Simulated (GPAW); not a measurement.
Runs of GPAW 26.7.0 on MnS. The structure is cubic, space group Fm-3m (No. 225). The conventional cell has a = 5.209 Å, b = 5.209 Å, c = 5.209 Å, α = 90.00°, β = 90.00°, γ = 90.00°. Mn (site symmetry m-3m) has 6 S at 2.60 Å as nearest neighbours. Around S (site symmetry m-3m) lie 6 Mn at 2.60 Å. 

| task | level | potentials or basis | cell | k mesh | cutoff (eV) | smearing | maxiter | optimizer | fmax | max steps | convergence | gap on the mesh (eV) | pressure (GPa) | moment (μB) | relaxed volume (Å³/atom) |
| --- | --- | --- | --- | --- | --- | --- | --- | --- | --- | --- | --- | --- | --- | --- | --- |
| relaxation of cell and atoms | PBE+D4 | GPAW PAW data sets (gpaw-data 1.2.1), pw | relaxed | 9 × 9 × 9 | 600 | fermi-dirac 0.05 eV | 150 | BFGS | 0.01 eV/Å | 40 | density=1e-05 forces=0.0001 | none | 0.0 | 4.06 | 15.17 |
| single point | PBEsol | PAW data sets generated in the run's folder for this functional, pw | as given | 9 × 9 × 9 | 600 | gaussian 0.1 eV | 150 | - | - | - | - | none | (b) | 4.66 | - |
| relaxation of cell and atoms | RPBE+D3(BJ) | the program's PAW data sets (release 1.2.1) made for this functional, pw | relaxed | 9 × 9 × 9 | 600 | fermi-dirac 0.05 eV | 150 | BFGS | 0.05 eV/Å | 40 | density=1e-05 forces=0.0001 | none | 0.3 | 3.75 | 13.54 |
| single point | LDA | the program's PAW data sets (release 1.2.1) made for this functional, pw | as given | 7 × 7 × 7 | 450 | fermi-dirac 0.05 eV | 120 | - | - | - | default | none | -11.6 | 4.56 | - |
| relaxation of cell and atoms | RPBE+D4 | the program's PAW data sets (release 1.2.1) made for this functional, pw | relaxed | 9 × 9 × 9 | 600 | fermi-dirac 0.05 eV | 150 | BFGS | 0.02 eV/Å | 100 | density=1e-05 forces=0.0001 | none | -0.1 | 4.16 | 15.16 |
| single point | PBE | GPAW PAW data sets (gpaw-data 1.2.1), pw | as given | 9 × 9 × 9 | 600 | gaussian 0.028 eV | 150 | - | - | - | - | none | -2.9 | 4.70 | - |
| single point | PBE | GPAW PAW data sets (gpaw-data 1.2.1), pw | as given | 9 × 9 × 9 | 600 | gaussian 0.02 eV | 150 | - | - | - | - | none | -2.9 | 4.71 | - |
| band structure | LDA | PAW data sets generated in the run's folder for this functional, pw | as given | 7 × 7 × 7 | 600 | fermi-dirac 0.05 eV | 150 | - | - | - | - | - | -11.4 | 4.56 | - |
| single point | PBE | GPAW PAW data sets (gpaw-data 1.2.1), pw | as given | 9 × 9 × 9 | 600 | gaussian 0.024 eV | 150 | - | - | - | - | none | -2.9 | 4.70 | - |
| single point | PBE | GPAW PAW data sets (gpaw-data 1.2.1), pw | as given | 9 × 9 × 9 | 600 | gaussian 0.022 eV | 150 | - | - | - | - | none | -2.9 | 4.71 | - |
| single point | PBE | GPAW PAW data sets (gpaw-data 1.2.1), pw | as given | 9 × 9 × 9 | 600 | gaussian 0.021 eV | 150 | - | - | - | - | none | -2.9 | 4.71 | - |
| relaxation of cell and atoms | BLYP+D4 | PAW data sets generated in the run's folder for this functional, pw | relaxed | 9 × 9 × 9 | 600 | fermi-dirac 0.05 eV | 150 | LBFGS | 0.02 eV/Å | 60 | density=1e-05 forces=0.0001 | none | -0.1 | 3.98 | (a) |

Alike in all rows: spin collinear, ferromagnetic start.

Problem. Estimate the missing entries.

Solution. (a) 15.32; (b) -7.2.

Caveats: a cell with one magnetic atom can't hold antiferromagnetic order, which such compounds often take; semilocal functionals often make such compounds metallic where correlation or magnetic order opens a gap, which also shifts bond lengths; each step starts from the last one's moments, so a moment once lost doesn't come back (some runs); the real-space grid changes only in steps as the cell moves (some runs); pairwise dispersion overbinds metals, which lowers pressure and volume (some runs); the volume moved by -14 % from the deposited cell, more than functionals usually miss (some runs); the volume moved by over 15 % at a fixed basis, so the end points are rough (some runs).

A k mesh can miss the band edges.

A gap of «none» marks a metal or a gap under the smearing width.

Not every run made on this cell is shown here.

Cost: 12 timed runs behind this (inputs of 2 atoms) took 14 s to 6.1 min of wall time each (median 44 s), on one thread of Arm Neoverse V1 or Intel Xeon Platinum 8375C (Ice Lake). Of these: LDA single point, 14 s; PBE single point (5 runs), 43 to 44 s each; LDA band structure, 59 s; RPBE+D3(BJ) cell relaxation, 2.6 min; RPBE+D4 cell relaxation, 5.1 min; PBE+D4 cell relaxation, 6.1 min. The times give a sense of scale, and aren't a controlled comparison. The hosts were shared with other jobs.
